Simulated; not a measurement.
GaAs: how the free axis answers a strain

GaAs, P6_3mc, a = 4.049 Å, c = 6.673 Å. This isn't the usual stable structure of the compound. The program: PBE, PAW, 420 eV, Γ-centred 12×12×6 mesh on 4 atoms, Gaussian smearing 0.02 eV; no spin polarisation. Series: biaxial strain in the a-b plane, c and atoms relaxed; x is the strain in per cent. y is the change of c in per cent of 6.673 Å.

```
x (%) y (%)
 -4.5   1.76
 -3.0   1.15
 -1.5      ?
  0.0   0.00
  1.5  -0.43
  3.0  -0.88
  4.5  -1.32
```

Fit y = c1 x + c2 x² to the other rows, say what c1 measures, and predict the missing y.

Least squares on the rows shown. y = −0.3397 x + 0.01167 x². With no stress along c, c1 = −2C13/C33 = -0.340. With a term in x³ added, the coefficient of x becomes -0.3260, 4 % less, which shows how far this figure hangs on the form. At x = -1.5 the fit asked for gives 0.54 %. The run gave 0.57 %, so the fit is 0.03 % too low, within the rms miss on the fitted rows (0.03 %).

Cost: 7 runs of about 10 core-minutes in all, on Intel Xeon Platinum 8488C (Sapphire Rapids) (shared hosts).